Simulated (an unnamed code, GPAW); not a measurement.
# Sr₃AsN with GLLB-SC from a Python script

These are simulated results from GPAW 26.7.0, not measurements. The cell began as a database structure and was relaxed with r2SCAN in plane waves (unnamed code). It may be hypothetical. All runs are without spin polarisation.

Space group Pm-3m (No. 221), cubic; conventional cell a = 5.087 Å, 26.33 Å³ an atom. Sr has 2 N at 2.54 Å and 4 As at 3.60 Å; As has 12 Sr at 3.60 Å; N has 6 Sr at 2.54 Å.

GLLB-SC is a model potential. Its fundamental gap is the Kohn-Sham gap plus a derivative discontinuity, which the script evaluates at the band edges among the listed k points. Its total energy isn't variational and serves nothing here.

run.py reads:

```python
import json
from ase import Atoms
from gpaw import GPAW, PW, FermiDirac

atoms = Atoms(['Sr', 'Sr', 'Sr', 'As', 'N'],
              cell=[[5.087155, -0.0, 0.0], [0.0, 5.087155, 0.0], [0.0, 0.0, 5.087155]],
              scaled_positions=[[0.0, 0.5, 0.5], [0.5, 0.0, 0.5], [0.5, 0.5, 0.0], [-0.0, -0.0, -0.0], [0.5, 0.5, 0.5]],
              pbc=True)
calc = GPAW(mode=PW(400), xc='GLLBSC', kpts={'size': (4, 4, 4), 'gamma': True},
            occupations=FermiDirac(0.02), maxiter=100, legacy_gpaw=True, txt='gpaw.txt')
atoms.calc = calc
res = {'energy': atoms.get_potential_energy(force_consistent=True)}
res['electrons'] = calc.get_number_of_electrons()
res['k'] = calc.get_ibz_k_points().tolist()
res['levels'] = [calc.get_eigenvalues(kpt=i).tolist() for i in range(len(res['k']))]
points = [[0.0, 0.0, 0.0], [0.0, 0.5, 0.0], [0.5, 0.5, 0.0], [0.5, 0.5, 0.5]]
bands = calc.fixed_density(kpts=points, symmetry='off', nbands=round(res['electrons']) // 2 + 6, convergence={'bands': -2}, txt='bands.txt')
res['points'] = [bands.get_eigenvalues(kpt=i).tolist() for i in range(len(points))]
homo, lumo = bands.get_homo_lumo()
potential = calc.hamiltonian.xc.response.calculate_discontinuity_potential(homo, lumo)
res['discontinuity'] = bands.hamiltonian.xc.response.calculate_discontinuity(potential)
json.dump(res, open('results.json', 'w'))
print('free energy (eV):', round(res['energy'], 5))
```

Command: `python run.py`.

The log gpaw.txt, trimmed of paths, versions and times, then the last line on the terminal. An iter line gives the energy in eV and the logarithms of the changes of orbitals (plane waves alone) and density (c: converged):

```
___ ___ ___ _ _ _
 |   |   |_  | | | |

 | | | | | . | | | |

 |__ |  _|___|_____|  26.7.0
 |___|_|

Input parameters:
  kpts: {gamma: True,
         size: (4, 4, 4)}
  maxiter: 100
  mode: {ecut: 400.0,
         name: pw}
  occupations: {fixmagmom: False,
                name: fermi-dirac,
                width: 0.02}
  xc: GLLBSC

System changes: positions, numbers, cell, pbc, initial_charges, initial_magmoms

Initialize ...

species:
  Sr:
    name:    Strontium
    Z:       38.0
    valence: 10
    core:    28
    charge:  0.0  # [|e|]
    compensation charges:
      type: gauss
      rc: 0.40  # [Å]
      lmax: 2
    cutoffs:
      filter: 2.39  # [Å]
      core: 1.82  # [Å]
    projectors
    | kind |    occ | energy [eV] | rcut [Å] |

    |------|--------|-------------|----------|

    |   4s |  2.000 |     -40.757 |    1.291 |

    |   5s |  2.000 |      -5.012 |    1.291 |

    |   4p |  6.000 |     -22.709 |    1.291 |

    |    p |        |       4.502 |    1.291 |

    |    d |        |       0.000 |    1.254 |

    Using partial waves for Sr as LCAO basis

  As:
    name:    Arsenic
    Z:       33.0
    valence: 5
    core:    28
    charge:  0.0  # [|e|]
    compensation charges:
      type: gauss
      rc: 0.33  # [Å]
      lmax: 2
    cutoffs:
      filter: 1.87  # [Å]
      core: 2.96  # [Å]
    projectors
    | kind |    occ | energy [eV] | rcut [Å] |

    |------|--------|-------------|----------|

    |   4s |  2.000 |     -16.478 |    1.058 |

    |   4p |  3.000 |      -7.456 |    1.058 |

    |    s |        |      10.734 |    1.058 |

    |    p |        |      19.755 |    1.058 |

    |    d |        |       0.000 |    1.058 |

    Using partial waves for As as LCAO basis

  N:
    name:    Nitrogen
    Z:       7.0
    valence: 5
    core:    2
    charge:  0.0  # [|e|]
    compensation charges:
      type: gauss
      rc: 0.18  # [Å]
      lmax: 2
    cutoffs:
      filter: 1.11  # [Å]
      core: 0.96  # [Å]
    projectors
    | kind |    occ | energy [eV] | rcut [Å] |

    |------|--------|-------------|----------|

    |   2s |  2.000 |     -22.351 |    0.603 |

    |   2p |  3.000 |     -10.227 |    0.529 |

    |    s |        |       4.860 |    0.603 |

    |    p |        |      16.985 |    0.529 |

    |    d |        |       0.000 |    0.577 |

    Using partial waves for N as LCAO basis

Reference energy: -322266.202461  # eV

Spin-paired calculation

Convergence criteria:
 Maximum [total energy] change in last 3 cyles: 0.0005 eV / valence electron
 Maximum integral of absolute [dens]ity change: 0.0001 electrons / valence electron
 Maximum integral of absolute [eigenst]ate change: 4e-08 eV^2 / valence electron
 Maximum number of scf [iter]ations: 100
 (Square brackets indicate name in SCF output, whereas a 'c' in
 the SCF output indicates the quantity has converged.)

Symmetries present (total): 48

  ( 1  0  0)  ( 1  0  0)  ( 1  0  0)  ( 1  0  0)  ( 1  0  0)  ( 1  0  0)
  ( 0  1  0)  ( 0  1  0)  ( 0  0  1)  ( 0  0  1)  ( 0  0 -1)  ( 0  0 -1)
  ( 0  0  1)  ( 0  0 -1)  ( 0  1  0)  ( 0 -1  0)  ( 0  1  0)  ( 0 -1  0)

  ( 1  0  0)  ( 1  0  0)  ( 0  1  0)  ( 0  1  0)  ( 0  1  0)  ( 0  1  0)
[... 30 lines left out ...]
   0:     0.00000000    0.00000000    0.00000000          1/64
   1:     0.25000000    0.00000000    0.00000000          6/64
   2:     0.25000000    0.25000000    0.00000000         12/64
   3:     0.25000000    0.25000000    0.25000000          8/64
   4:     0.50000000    0.00000000    0.00000000          3/64
   5:     0.50000000    0.25000000    0.00000000         12/64
   6:     0.50000000    0.25000000    0.25000000         12/64
   7:     0.50000000    0.50000000    0.00000000          3/64
   8:     0.50000000    0.50000000    0.25000000          6/64
   9:     0.50000000    0.50000000    0.50000000          1/64

Wave functions: Plane wave expansion
  Cutoff energy: 400.000 eV
  Number of coefficients (min, max): 2373, 2440
  Pulay-stress correction: 0.000000 eV/Ang^3 (de/decut=0.000000)
  Using FFTW library
  ScaLapack parameters: grid=1x1, blocksize=None
  Wavefunction extrapolation:
    Improved wavefunction reuse through dual PAW basis

Occupation numbers: Fermi-Dirac:
  width: 0.0200  # eV

Eigensolver
   Davidson(niter=2)

Densities:
  Coarse grid: 24*24*24 grid
  Fine grid: 48*48*48 grid
  Total Charge: 0.000000

Density mixing:
  Method: separate
  Backend: msr1
  Linear mixing parameter: 0.05
  old densities: 10
  Width of damping distribution: 1.1
  Damping of long wavelength oscillations: 20

Hamiltonian:
  XC and Coulomb potentials evaluated on a 48*48*48 grid
  Using the GLLBSC Exchange-Correlation functional
  External potential:
    NoExternalPotential

XC parameters: GLLBSC functional being used consists of
  -----------------------------------------------------------------------
  | Weight | Module     | Description                                   |

  -----------------------------------------------------------------------
  |  1.000 | SCREENING  | GGA_X_PBE_SOL with 2 nearest neighbor stencil |

  |  1.000 | RESPONSE   | eps=0.0500 eV                                 |

  |  1.000 | XC         | GGA_C_PBE_SOL with 2 nearest neighbor stencil |

  -----------------------------------------------------------------------

Total number of cores used: 1

Number of atoms: 5
Number of atomic orbitals: 23
Number of bands in calculation: 23
Number of valence electrons: 40
Bands to converge: occupied

... initialized

Initializing position-dependent things.

Density initialized from atomic densities
Creating initial wave functions:
  23 bands from LCAO basis set

    .-----------.
   /|           |

  / |           |

 *  |           |

 |  |           |

 | Sr    N      |

 |  .--Sr-------.
 | /     Sr    /
 |/           /
 As----------*
Positions:
   0 Sr     0.000000    2.543578    2.543578    ( 0.0000,  0.0000,  0.0000)
   1 Sr     2.543578    0.000000    2.543578    ( 0.0000,  0.0000,  0.0000)
   2 Sr     2.543578    2.543578    0.000000    ( 0.0000,  0.0000,  0.0000)
   3 As     0.000000    0.000000    0.000000    ( 0.0000,  0.0000,  0.0000)
   4 N      2.543578    2.543578    2.543578    ( 0.0000,  0.0000,  0.0000)

Unit cell:
           periodic     x           y           z      points  spacing
  1. axis:    yes    5.087155   -0.000000    0.000000    24     0.2120
  2. axis:    yes    0.000000    5.087155    0.000000    24     0.2120
  3. axis:    yes    0.000000    0.000000    5.087155    24     0.2120

  Lengths:   5.087155   5.087155   5.087155
  Angles:   90.000000  90.000000  90.000000

Effective grid spacing dv^(1/3) = 0.2120

iter:   1   -32.472409
iter:   2   -29.322737   -0.74  -0.96
iter:   3   -22.969256   -0.27  -0.95
iter:   4   -23.218872   -1.26  -1.28
iter:   5   -23.548242   -0.97  -1.33
iter:   6   -22.355323   -1.63  -1.29
iter:   7   -21.736670   -1.32  -1.64
iter:   8   -21.954508   -2.23  -1.95
iter:   9   -22.162678   -2.11  -2.52
iter:  10   -21.974012   -2.97  -2.45
iter:  11   -21.920121   -3.15  -2.40
iter:  12   -21.945599   -3.96  -2.87
iter:  13   -21.925979   -4.06  -3.12
iter:  14   -21.939972c  -4.55  -3.00
iter:  15   -21.944409c  -5.15  -3.46
iter:  16   -21.943005c  -5.94  -3.56
iter:  17   -21.945038c  -5.85  -3.58
iter:  18   -21.946787c  -5.95  -3.58
iter:  19   -21.943727c  -6.03  -3.60
iter:  20   -21.941949c  -5.67  -3.59
iter:  21   -21.948462c  -5.03  -3.46
iter:  22   -21.944348c  -6.18  -3.65
iter:  23   -21.941693c  -5.93  -4.01c
iter:  24   -21.943362c  -6.64  -4.09c
iter:  25   -21.943679c  -6.91  -4.64c
iter:  26   -21.943430c  -7.14  -4.51c
iter:  27   -21.943246c  -7.48c -4.88c

Converged after 27 iterations.

Energy contributions relative to reference atoms: (reference = -322266.202461)

Kinetic:        +44.279573
Potential:      -28.201835
External:        +0.000000
XC:             -36.894913
Entropy (-ST):   -0.000000
Local:           -1.126070
SIC:             +0.000000
--------------------------
Free energy:    -21.943246
Extrapolated:   -21.943246

GLLBSC response reference energy: 5.02432 eV (from HOMO)

Showing only first 2 kpts
 Kpt  Band  Eigenvalues  Occupancy
  0    18      5.02425    2.00000
  0    19      5.02425    2.00000
  0    20      6.38835    0.00000
  0    21      6.38835    0.00000

  1    18      4.72608    2.00000
  1    19      4.72608    2.00000
  1    20      6.87484    0.00000
  1    21      6.91395    0.00000

Fermi level: 5.76639

Gap: 1.364 eV
Transition (v -> c):
  (s=0, k=0, n=19, [0.00, 0.00, 0.00]) -> (s=0, k=0, n=20, [0.00, 0.00, 0.00])
No difference between direct/indirect transitions

free energy (eV): -21.94325
```

The gap in the log is over the mesh alone; results.json adds the listed points. GLLB-SC gives a gap of 2.03 eV (1.364 eV Kohn-Sham over the listed points plus 0.668 eV discontinuity). On the same cell, plane-wave PBE (unnamed code, 6×6×6 k points and the special points) gives a gap of 0.47 eV and r2SCAN a gap of 0.80 eV; on shared hosts these took about 6 and 17 core-seconds on the 5-atom cell. Semilocal gaps usually lie below measured ones.

Spin-orbit coupling is left out.
